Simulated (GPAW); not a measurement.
# TePd (P6_3/mmc) in GPAW: relaxation of cell and atoms with revPBE

Aim: the relaxation of cell and atoms of TePd with revPBE.

Program: GPAW 26.7.0. These are calculated values, not measurements. Logs are shortened: lines on timing, memory, paths and dates and some standing lists are left out, and cuts for length are marked. The log counts tension as positive stress, the text compression.

## Step 1: Starting point

Symmetry: P6_3/mmc, No. 194, hexagonal system. The conventional cell has a = 4.152 Å, b = 4.152 Å, c = 5.672 Å, α = 90.00°, β = 90.00°, γ = 120.00°. Te (site symmetry -6m2) is surrounded by 6 Pd at 2.79 Å. Around Pd (site symmetry -3m) lie 6 Te at 2.79 Å and 2 Pd at 2.84 Å.

## Step 2: Relaxation of cell and atoms, revPBE, target pressure 10 GPa, at which the enthalpy is minimised

The input, run.py:

```python
from ase.filters import FrechetCellFilter
from ase.io import write
from ase.optimize import LBFGS
from ase.spacegroup import crystal
from ase.units import GPa
from gpaw import GPAW, PW

# Te 2c
# Pd 2a
atoms = crystal(['Te', 'Pd'],
                basis=[[0.6666666667, 0.3333333333, 0.75],
                       [0.0, 0.0, 0.5]],
                spacegroup=194, setting=1,  # P6_3/mmc
                cellpar=[4.1521, 4.1521, 5.6719, 90.0, 90.0, 120.0],
                primitive_cell=True)

calc = GPAW(mode=PW(600),
            xc='revPBE',
            kpts={'size': (5, 5, 4), 'gamma': True},
            occupations={'name': 'fermi-dirac', 'width': 0.05},
            nbands=39,
            convergence={'density': 1e-06, 'energy': 1e-06, 'eigenstates': 1e-10},
            maxiter=150,
            txt='gpaw.txt')
atoms.calc = calc
opt = LBFGS(FrechetCellFilter(atoms, scalar_pressure=10 * GPa), trajectory='relax.traj', logfile='-')
done = opt.run(fmax=0.05, steps=40)
calc.write('gs.gpw')
write('result.traj', atoms)
print('Converged:', done)
print('Cell:', atoms.cell.cellpar().round(4))
print('Volume:', round(atoms.get_volume(), 4))
print(atoms.get_scaled_positions().round(5))
```

Potentials or basis: the program's PAW data sets (release 1.2.1) made for this functional, pw.

Launch:

```
> OMP_NUM_THREADS=1 python run.py
```

gpaw.txt:

```text
__  _  _
 | _ |_)|_||  |
 |__||  | ||/\| - 26.7.0

Input parameters:
  mode=PW(ecut=600.0),
  convergence={'density': 1e-06, 'energy': 1e-06, 'eigenstates': 1e-10},
  kpts=MonkhorstPack(size=(5, 5, 4), gamma=True),
  maxiter=150,
  nbands=39,
  occupations=Occupations(name='fermi-dirac', width=0.05),
  xc=XC(name='revPBE')

Diagonalizing LCAO Hamiltonian
Converting LCAO to pw mode

             Te

       PdTe

       Pd

Atoms  # Å, Bohr magnetons
|   | symbol |         x |        y |        z |    initial magnetic moments |
|---|--------|-----------|----------|----------|-----------------------------|
| 0 |     Te |  2.076050 | 1.198608 | 4.253925 | ( 0.0000,  0.0000,  0.0000) |
| 1 |     Te | -0.000000 | 2.397216 | 1.417975 | ( 0.0000,  0.0000,  0.0000) |
| 2 |     Pd |  0.000000 | 0.000000 | 2.835950 | ( 0.0000,  0.0000,  0.0000) |
| 3 |     Pd |  0.000000 | 0.000000 | 0.000000 | ( 0.0000,  0.0000,  0.0000) |

Unit cell  # Å
| periodic |         x |        y |        z |  lengths |     angles |
|----------|-----------|----------|----------|----------|------------|
|      yes |  4.152100 | 0.000000 | 0.000000 | 4.152100 |  90.000000 |
|      yes | -2.076050 | 3.595824 | 0.000000 | 4.152100 |  90.000000 |
|      yes |  0.000000 | 0.000000 | 5.671900 | 5.671900 | 120.000000 |

Number of symmetries: 12
Symmetry operations  # r_c * U_cc + t_c -> r_c
|    | kind |            matrix            |
|----|------|------------------------------|
|  0 |  σ   |  1, 1, 0,  0,-1, 0,  0, 0, 1 |
|  1 |  S6  |  1, 1, 0, -1, 0, 0,  0, 0,-1 |
|  2 |  E   |  1, 0, 0,  0, 1, 0,  0, 0, 1 |
|  3 |  C2  |  1, 0, 0, -1,-1, 0,  0, 0,-1 |
|  4 |  C2  |  0, 1, 0,  1, 0, 0,  0, 0,-1 |
|  5 |  C3  |  0, 1, 0, -1,-1, 0,  0, 0, 1 |
|  6 |  S6  |  0,-1, 0,  1, 1, 0,  0, 0,-1 |
|  7 |  σ   |  0,-1, 0, -1, 0, 0,  0, 0, 1 |
|  8 |  σ   | -1, 0, 0,  1, 1, 0,  0, 0, 1 |
|  9 |  i   | -1, 0, 0,  0,-1, 0,  0, 0,-1 |
| 10 |  C3  | -1,-1, 0,  1, 0, 0,  0, 0, 1 |
| 11 |  C2  | -1,-1, 0,  0, 1, 0,  0, 0,-1 |

BZ-sampling:
  Number of BZ points: 100
  Number of IBZ points: 17

  Monkhorst-Pack size: [5, 5, 4]
  Monkhorst-Pack shift: [0.0, 0.0, 0.125]

K-points  # in reciprocal-cell coordinates
|     |                                coordinates |     weight |
|-----|--------------------------------------------|------------|
|   0 | (  0.00000000,   0.00000000,   0.00000000) | 0.01000000 |
|   1 | (  0.00000000,   0.00000000,   0.25000000) | 0.02000000 |
|   2 | (  0.00000000,   0.00000000,   0.50000000) | 0.01000000 |
|   3 | (  0.20000000,   0.00000000,  -0.25000000) | 0.06000000 |
|   4 | (  0.20000000,   0.00000000,   0.00000000) | 0.06000000 |
|   5 | (  0.20000000,   0.00000000,   0.25000000) | 0.06000000 |
|   6 | (  0.20000000,   0.00000000,   0.50000000) | 0.06000000 |
|   7 | (  0.40000000,  -0.20000000,   0.00000000) | 0.06000000 |
|   8 | (  0.40000000,  -0.20000000,   0.25000000) | 0.12000000 |
|   9 | (  0.40000000,  -0.20000000,   0.50000000) | 0.06000000 |
| ... |                                            |            |
[... 149 lines left out ...]
|        ... |               |           |
|         13 |         5.331 |     2.000 |
|         14 |         5.787 |     2.000 |
|         15 |         5.787 |     2.000 |
|         16 |         6.833 |     2.000 |
|         17 |         6.833 |     2.000 |
|         18 |         7.915 |     2.000 |
[... 8 lines left out ...]
|         27 |        14.267 |     0.000 |
|         28 |        17.251 |     0.000 |
|        ... |               |           |
|         38 |        21.000 |     0.000 |

No gap
No difference between direct/indirect transitions

Stress tensor  # eV/Ang^3
|         x |         y |         z |
|-----------|-----------|-----------|
| -0.035679 |  0.000000 |  0.000000 |
|  0.000000 | -0.035679 |  0.000000 |
|  0.000000 |  0.000000 | -0.034923 |

Forces  # eV/Ang
|        x |       y |        z |
|----------|---------|----------|
|  0.00000 | 0.00000 | -0.00001 |  # Te   0
|  0.00000 | 0.00000 |  0.00001 |  # Te   1
|  0.00000 | 0.00000 |  0.00000 |  # Pd   2
| -0.00000 | 0.00000 |  0.00000 |  # Pd   3

Interpolating wave functions to new cell

             Te

       PdTe

       Pd

Atoms  # Å, Bohr magnetons
|   | symbol |         x |        y |        z |    initial magnetic moments |
|---|--------|-----------|----------|----------|-----------------------------|
| 0 |     Te |  2.071858 | 1.196188 | 4.245091 | ( 0.0000,  0.0000,  0.0000) |
| 1 |     Te | -0.000000 | 2.392375 | 1.415031 | ( 0.0000,  0.0000,  0.0000) |
| 2 |     Pd | -0.000000 | 0.000000 | 2.830061 | ( 0.0000,  0.0000,  0.0000) |
| 3 |     Pd | -0.000000 | 0.000000 | 0.000000 | ( 0.0000,  0.0000,  0.0000) |

Unit cell  # Å
| periodic |         x |         y |        z |  lengths |     angles |
|----------|-----------|-----------|----------|----------|------------|
|      yes |  4.143715 | -0.000000 | 0.000000 | 4.143715 |  90.000000 |
|      yes | -2.071858 |  3.588563 | 0.000000 | 4.143715 |  90.000000 |
|      yes |  0.000000 |  0.000000 | 5.660122 | 5.660122 | 120.000000 |

Number of symmetries: 12
Symmetry operations  # r_c * U_cc + t_c -> r_c
|    | kind |            matrix            |
|----|------|------------------------------|
|  0 |  σ   |  1, 1, 0,  0,-1, 0,  0, 0, 1 |
|  1 |  S6  |  1, 1, 0, -1, 0, 0,  0, 0,-1 |
|  2 |  E   |  1, 0, 0,  0, 1, 0,  0, 0, 1 |
|  3 |  C2  |  1, 0, 0, -1,-1, 0,  0, 0,-1 |
|  4 |  C2  |  0, 1, 0,  1, 0, 0,  0, 0,-1 |
|  5 |  C3  |  0, 1, 0, -1,-1, 0,  0, 0, 1 |
|  6 |  S6  |  0,-1, 0,  1, 1, 0,  0, 0,-1 |
|  7 |  σ   |  0,-1, 0, -1, 0, 0,  0, 0, 1 |
|  8 |  σ   | -1, 0, 0,  1, 1, 0,  0, 0, 1 |
|  9 |  i   | -1, 0, 0,  0,-1, 0,  0, 0,-1 |
| 10 |  C3  | -1,-1, 0,  1, 0, 0,  0, 0, 1 |
| 11 |  C2  | -1,-1, 0,  0, 1, 0,  0, 0,-1 |

BZ-sampling:
  Number of BZ points: 100
  Number of IBZ points: 17

  Monkhorst-Pack size: [5, 5, 4]
  Monkhorst-Pack shift: [0.0, 0.0, 0.125]

K-points  # in reciprocal-cell coordinates
|     |                                coordinates |     weight |
|-----|--------------------------------------------|------------|
|   0 | (  0.00000000,   0.00000000,   0.00000000) | 0.01000000 |
|   1 | (  0.00000000,   0.00000000,   0.25000000) | 0.02000000 |
|   2 | (  0.00000000,   0.00000000,   0.50000000) | 0.01000000 |
|   3 | (  0.20000000,   0.00000000,  -0.25000000) | 0.06000000 |
|   4 | (  0.20000000,   0.00000000,   0.00000000) | 0.06000000 |
|   5 | (  0.20000000,   0.00000000,   0.25000000) | 0.06000000 |
|   6 | (  0.20000000,   0.00000000,   0.50000000) | 0.06000000 |
|   7 | (  0.40000000,  -0.20000000,   0.00000000) | 0.06000000 |
|   8 | (  0.40000000,  -0.20000000,   0.25000000) | 0.12000000 |
|   9 | (  0.40000000,  -0.20000000,   0.50000000) | 0.06000000 |
| ... |                                            |            |
[... 147 lines left out ...]
|        ... |               |           |
|         13 |         5.389 |     2.000 |
|         14 |         5.852 |     2.000 |
|         15 |         5.852 |     2.000 |
|         16 |         6.908 |     2.000 |
|         17 |         6.908 |     2.000 |
|         18 |         8.003 |     2.000 |
[... 8 lines left out ...]
|         27 |        14.357 |     0.000 |
|         28 |        17.361 |     0.000 |
|        ... |               |           |
|         38 |        21.115 |     0.000 |

No gap
No difference between direct/indirect transitions

Stress tensor  # eV/Ang^3
|         x |         y |         z |
|-----------|-----------|-----------|
| -0.040371 |  0.000000 |  0.000000 |
|  0.000000 | -0.040371 | -0.000000 |
|  0.000000 | -0.000000 | -0.039501 |

Forces  # eV/Ang
|        x |        y |        z |
|----------|----------|----------|
| -0.00000 |  0.00000 |  0.00000 |  # Te   0
|  0.00000 |  0.00000 | -0.00000 |  # Te   1
| -0.00000 |  0.00000 |  0.00000 |  # Pd   2
|  0.00000 | -0.00000 |  0.00000 |  # Pd   3

Interpolating wave functions to new cell

             Te

       PdTe

       Pd

Atoms  # Å, Bohr magnetons
|   | symbol |         x |         y |         z |    initial magnetic moments |
|---|--------|-----------|-----------|-----------|-----------------------------|
| 0 |     Te |  2.052603 |  1.185071 |  4.204091 | ( 0.0000,  0.0000,  0.0000) |
| 1 |     Te | -0.000000 |  2.370142 |  1.401364 | ( 0.0000,  0.0000,  0.0000) |
| 2 |     Pd | -0.000000 |  0.000000 |  2.802727 | ( 0.0000,  0.0000,  0.0000) |
| 3 |     Pd |  0.000000 | -0.000000 | -0.000000 | ( 0.0000,  0.0000,  0.0000) |

Unit cell  # Å
| periodic |         x |         y |        z |  lengths |     angles |
|----------|-----------|-----------|----------|----------|------------|
|      yes |  4.105206 | -0.000000 | 0.000000 | 4.105206 |  90.000000 |
|      yes | -2.052603 |  3.555213 | 0.000000 | 4.105206 |  90.000000 |
|      yes | -0.000000 |  0.000000 | 5.605454 | 5.605454 | 120.000000 |

Number of symmetries: 12
Symmetry operations  # r_c * U_cc + t_c -> r_c
|    | kind |            matrix            |
|----|------|------------------------------|
|  0 |  σ   |  1, 1, 0,  0,-1, 0,  0, 0, 1 |
|  1 |  S6  |  1, 1, 0, -1, 0, 0,  0, 0,-1 |
|  2 |  E   |  1, 0, 0,  0, 1, 0,  0, 0, 1 |
|  3 |  C2  |  1, 0, 0, -1,-1, 0,  0, 0,-1 |
|  4 |  C2  |  0, 1, 0,  1, 0, 0,  0, 0,-1 |
|  5 |  C3  |  0, 1, 0, -1,-1, 0,  0, 0, 1 |
|  6 |  S6  |  0,-1, 0,  1, 1, 0,  0, 0,-1 |
|  7 |  σ   |  0,-1, 0, -1, 0, 0,  0, 0, 1 |
|  8 |  σ   | -1, 0, 0,  1, 1, 0,  0, 0, 1 |
|  9 |  i   | -1, 0, 0,  0,-1, 0,  0, 0,-1 |
| 10 |  C3  | -1,-1, 0,  1, 0, 0,  0, 0, 1 |
| 11 |  C2  | -1,-1, 0,  0, 1, 0,  0, 0,-1 |

BZ-sampling:
  Number of BZ points: 100
  Number of IBZ points: 17

  Monkhorst-Pack size: [5, 5, 4]
  Monkhorst-Pack shift: [0.0, 0.0, 0.125]

K-points  # in reciprocal-cell coordinates
|     |                                coordinates |     weight |
|-----|--------------------------------------------|------------|
|   0 | (  0.00000000,   0.00000000,   0.00000000) | 0.01000000 |
|   1 | (  0.00000000,   0.00000000,   0.25000000) | 0.02000000 |
|   2 | (  0.00000000,   0.00000000,   0.50000000) | 0.01000000 |
|   3 | (  0.20000000,   0.00000000,  -0.25000000) | 0.06000000 |
|   4 | (  0.20000000,   0.00000000,   0.00000000) | 0.06000000 |
|   5 | (  0.20000000,   0.00000000,   0.25000000) | 0.06000000 |
|   6 | (  0.20000000,   0.00000000,   0.50000000) | 0.06000000 |
|   7 | (  0.40000000,  -0.20000000,   0.00000000) | 0.06000000 |
|   8 | (  0.40000000,  -0.20000000,   0.25000000) | 0.12000000 |
|   9 | (  0.40000000,  -0.20000000,   0.50000000) | 0.06000000 |
| ... |                                            |            |
[... 148 lines left out ...]
|        ... |               |           |
|         13 |         5.658 |     2.000 |
|         14 |         6.154 |     2.000 |
|         15 |         6.154 |     2.000 |
|         16 |         7.260 |     2.000 |
|         17 |         7.260 |     2.000 |
|         18 |         8.419 |     2.000 |
[... 8 lines left out ...]
|         27 |        14.781 |     0.000 |
|         28 |        17.877 |     0.000 |
|        ... |               |           |
|         38 |        21.660 |     0.000 |

No gap
No difference between direct/indirect transitions

Stress tensor  # eV/Ang^3
|         x |         y |         z |
|-----------|-----------|-----------|
| -0.064015 |  0.000000 |  0.000000 |
|  0.000000 | -0.064015 |  0.000000 |
|  0.000000 |  0.000000 | -0.062674 |

Forces  # eV/Ang
|        x |       y |        z |
|----------|---------|----------|
|  0.00000 | 0.00000 | -0.00001 |  # Te   0
| -0.00000 | 0.00000 |  0.00001 |  # Te   1
|  0.00000 | 0.00000 |  0.00000 |  # Pd   2
|  0.00000 | 0.00000 |  0.00000 |  # Pd   3

# Writing to gs.gpw (mode='')
```

It took 2.3 min on 1 thread of Arm Neoverse V1, shared host; peak memory 0.24 GiB.

Results:

* Free energy: -13.6540 eV
* Relaxed volume: 20.45 Å³/atom
* Relaxed cell: a = 4.105 Å, b = 4.105 Å, c = 5.605 Å, α = 90.00°, β = 90.00°, γ = 120.00°
* Space group after relaxing (to 0.05 Å): P6_3/mmc (No. 194)
* Energy change on relaxing (the enthalpy is what falls): +35.1 meV/atom
* Ionic steps: 3
* Pressure after relaxing: 10.2 GPa
* Band gap on the k mesh: none (metal or under the smearing width)

The path:
| step | energy change (eV) | largest force (eV/Å) | pressure (GPa) | volume (Å³) |
| --- | --- | --- | --- | --- |
| 1 | 0.0000 | 0.0000 | 5.68 | 84.68 |
| 2 | 0.0194 | 0.0000 | 6.42 | 84.17 |
| 3 | 0.1402 | 0.0000 | 10.18 | 81.81 |

Final structure:
```xyz
4
Lattice="4.1052 0.0000 0.0000 -2.0526 3.5552 0.0000 0.0000 0.0000 5.6055" Properties=species:S:1:pos:R:3 pbc="T T T"
Te    2.0526    1.1851    4.2041
Te    0.0000    2.3701    1.4014
Pd    0.0000    0.0000    2.8027
Pd    0.0000    0.0000    0.0000
```

Caveat: the real-space grid changes only in steps as the cell moves.
